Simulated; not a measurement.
## BaLiF3: the gap against volume

BaLiF3, Pm-3m, a = 4.035 Å. The structure is a Materials Project entry; whether it is the stable form wasn't checked. The program: PBE, PAW, 420 eV, Γ-centred 6×6×6 mesh on 5 atoms, Gaussian smearing 0.02 eV; no spin polarisation. Symmetry fixes shape and atoms, so the cell is only scaled; x = ln(V/V0) with V0 = 13.136 Å³/atom. The gap is read at the mesh points alone.

| x | gap y (eV) |
| --- | --- |
| -0.1278 | 6.859 |
| -0.0943 | 6.817 |
| -0.0619 | 6.771 |
| -0.0305 | 6.722 |
| 0.0000 | 6.671 |
| 0.0296 | 6.617 |
| 0.0583 | 6.562 |
| 0.0953 | ? |

Fit a straight line to the other rows, give the volume deformation potential of the gap and its pressure coefficient, and predict the missing gap. B0 = 68.1 GPa.

Means x = -0.03237, y = 6.7170; Σ(Δx)² = 0.02693, ΣΔxΔy = -0.04307; the slope is their ratio. y = 6.6652 − 1.5995 x. The slope is the deformation potential a = dE_g/d ln V = -1.60 eV, and dE_g/dP = −a/B0 = 23.5 meV/GPa. With a term in x² added, the coefficient of x becomes -1.747, 9 % more, which shows how far this figure hangs on the form. At x = 0.0953 the fit asked for gives 6.513 eV. The run gave 6.486 eV, so the fit is 0.027 eV too high, 7.2 % of the span of the series, against an rms of 0.007 eV on the fitted rows. The row lies outside the fitted range. With a term in x² added, a fit to the same known rows predicts 6.485 eV, so most of the miss is curvature that the known rows already hold.

Spin-orbit coupling is left out, which matters for the bands of heavy elements. Semilocal functionals give gaps under the measured ones; changes of the gap mostly carry over better.

Symmetry holds off the tilts and polar distortions that many cubic perovskites undergo.

Wall time of the runs with 5 atoms in the input, where recorded: PBE single point (7 runs), 1.8 to 2.2 s each; PBE cell relaxation, 12 s. They ran on one thread of Arm Neoverse V1. Launch command: `dft run input.yaml --threads 1 --pin off --max-ram 2560MiB --backend cpu --events-out ev --progress --plain --runs-dir out`. This isn't a like-for-like benchmark. The hosts were shared, and the program was a development build.
